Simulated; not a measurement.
# ScAl: how settings move the results

One table from this session's results is given with a row withheld; the runs are named, their logs left out.

Program: an electronic-structure code. Level of theory: DFT PBE, scalar-relativistic, plane waves, PAW. These are calculated values, not measurements.

2 further runs of the same task are left out: 1 for a known fault of the program, 1 set aside as unsound or not needed.

### The structure to begin with

It takes space group Pm-3m (No. 221, cubic). The conventional cell has a = 3.370 Å, b = 3.370 Å, c = 3.370 Å, α = 90.00°, β = 90.00°, γ = 90.00°. Around Sc (site symmetry m-3m) lie 8 Al at 2.92 Å. Al (site symmetry m-3m) is surrounded by 8 Sc at 2.92 Å.

Coordinates:

```
Sc Al
1.0
     3.37035    0.00000    0.00000
     0.00000    3.37035    0.00000
     0.00000    0.00000    3.37035
Sc Al
1 1
Cartesian
  1.6852 1.6852 1.6852
  0.0000 0.0000 0.0000
```

The structure comes from the Materials Project (structure only); it is used as listed.

### The base run, which the others are set against

input.yaml reads:

```yaml
crystal:
  lattice:
    - [3.37034897, 0.0, 0.0]
    - [0.0, 3.37034897, 0.0]
    - [0.0, 0.0, 3.37034897]
  atoms:
    - { symbol: Sc, position: [0.5, 0.5, 0.5] }
    - { symbol: Al, position: [0.0, 0.0, 0.0] }
basis:
  ecutwfc: 420
kpoints:
  mp_grid: { grid: [12, 12, 12] }
hamiltonian:
  xc: pbe
scf:
  occupations: { method: gaussian, width: 0.1 }
output:
  forces: true
  stress: true
  eigenvalues: true
  populations: true
  write_density: true
  write_potential: true
  elf: true
  volumetric_format: npy
```

Its results, from an earlier run: -1337.1047 eV/atom at zero smearing, pressure 0.59 GPa, largest force 0.000 eV/Å, no gap on the mesh, in 6 SCF cycles and 2.1 s.

The first run:

input.yaml reads:

```yaml
crystal:
  lattice:
    - [3.37034897, 0.0, 0.0]
    - [0.0, 3.37034897, 0.0]
    - [0.0, 0.0, 3.37034897]
  atoms:
    - { symbol: Sc, position: [0.5, 0.5, 0.5] }
    - { symbol: Al, position: [0.0, 0.0, 0.0] }
basis:
  ecutwfc: 150
kpoints:
  mp_grid: { grid: [12, 12, 12] }
hamiltonian:
  xc: pbe
scf:
  occupations: { method: gaussian, width: 0.1 }
output:
  forces: true
  stress: true
  eigenvalues: true
```

The run is started by

```bash
$ dft run input.yaml --threads 1 --pin off --max-ram 2560MiB --backend cpu --events-out ev --progress --plain --runs-dir out
```

Steps of the session up to this table: Plane-wave cutoff set to 150 eV; Plane-wave cutoff set to 200 eV; Plane-wave cutoff set to 250 eV; Plane-wave cutoff set to 300 eV; Plane-wave cutoff set to 350 eV; Plane-wave cutoff: 380 eV; Plane-wave cutoff: 460 eV; Plane-wave cutoff: 520 eV; Plane-wave cutoff set to 600 eV; Plane-wave cutoff set to 700 eV; Plane-wave cutoff: 850 eV.

One table of the session follows, with a row left open; its other results are not shown here.

It belongs to the step «What the plane-wave cutoff changes». 

```
cutoff (eV)  ΔE (meV/atom)  pressure (GPa)
        150           7164            1.61
        200           1343            1.91
        250              ?               ?
        300           28.1            0.66
        350           4.65            0.59
        380           2.06            0.59
        420           0.76            0.59
        460           0.31            0.59
        520           0.19            0.59
        600           0.12            0.59
        700           0.06            0.59
        850           0.00            0.59
```

Estimate the missing values for cutoff (eV) = 250.

Worked estimate for «ΔE (meV/atom)». A straight line through the neighbours (200, 1343) and (300, 28.1) gives 1343 + (28.1 − 1343) × (250 − 200) / (300 − 200) = 686; a parabola fitted to 4 rows on both sides gives -281.

The run gave: ΔE (meV/atom): 207; pressure (GPa): 1.57. In «ΔE (meV/atom)» the line misses by +479 and the parabola by -488. Between these rows the values bend or scatter more than so simple an estimate can follow.

Caveats from the session: The settings are coarse, so take the values as rough. Warnings in the runs' records: cutoff below recommended.

Cost: 12 of the runs behind this (PBE single point; inputs of 2 atoms) took 0.89 to 6.1 s of wall time each (median 1.8 s), on one thread of Arm Neoverse V2. The hosts were shared, and the program was a development build.
